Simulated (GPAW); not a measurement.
Crystal: AlP.

```
CELL_PARAMETERS angstrom
0.00000 2.72550 2.72550
2.72550 0.00000 2.72550
2.72550 2.72550 0.00000
ATOMIC_POSITIONS crystal
P 0.75000 0.75000 0.75000
Al 0.00000 0.00000 0.00000
```

Base run:

```yaml
Program: GPAW 26.7.0
Functional: LDA
Potentials_or_basis: the program's PAW data sets (release 1.2.1) made for this functional
Cutoff: 600 eV
Basis: pw
k_mesh: 8 × 8 × 8
Occupations: gaussian, width 0.02 eV
Spin: no spin polarisation
```

Its results: band gap on the k mesh 1.44 eV, indirect (least direct gap 3.16 eV); pressure -0.7 GPa.

Question: The run is repeated on the same cell with these changes: functional from LDA to PBE; potentials or basis from the program's PAW data sets (release 1.2.1) made for this functional to GPAW PAW data sets (gpaw-data 1.2.1). What comes out?

Answer: Band gap on the k mesh 1.57 eV, indirect (least direct gap 3.34 eV); pressure 3.0 GPa.

A k mesh can miss the band edges.

Wall times with 2 atoms in the input: LDA single point, 10 s; PBE single point, 11 s. They ran on one thread of Arm Neoverse V1. The times give a sense of scale, and aren't a controlled comparison. The hosts were shared with other jobs.
